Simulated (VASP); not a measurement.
ZrAs, 4 atoms in the cell. The structure is hexagonal, space group P6_3/mmc (No. 194). Conventional cell: a = 3.800 Å, b = 3.800 Å, c = 6.330 Å, α = 90.00°, β = 90.00°, γ = 120.00°. Around Zr (site symmetry -3m) lie 6 As at 2.70 Å. Around As (site symmetry -6m2) lie 6 Zr at 2.70 Å. The cell comes from a database or a generator and needn't be the stable form of this composition. The cell isn't the ideal one: Ti -> Zr on all its sites, in the parent's cell.

| Item | Value |
| --- | --- |
| Program | VASP 6.6.1 |
| Task | relaxation of cell and atoms |
| Functional | PBE |
| Potentials or basis | VASP PAW PBE potentials, release 64 (Zr_sv, As) |
| Cutoff | 600 eV |
| k mesh | 6 × 6 × 4 |
| Occupations | gaussian, width 0.1 eV |
| Spin | no spin polarisation |
| Dipole correction | no |
| Further INCAR settings | ALGO = Fast; EDIFF = 1e-06; IBRION = 2; EDIFFG = -0.05; NSW = 80; ISIF = 3 |

Potentials or basis: VASP PAW PBE potentials, release 64 (Zr_sv, As).

The run is started by

```sh
$ cat potpaw_PBE.64/Zr_sv/POTCAR potpaw_PBE.64/As/POTCAR > POTCAR
$ mpirun -np 1 vasp_std > vasp.out
```

Hardware: 1 thread of Intel(R) Xeon(R) Platinum 8488C (Sapphire Rapids), on a shared host.

Q: Estimate the wall time of this run.

A: It took 8.7 min on 1 thread of Intel(R) Xeon(R) Platinum 8488C (Sapphire Rapids) (shared host), peak memory 0.24 GiB. Counts: scf iterations 181, k points 21, ion steps 6.
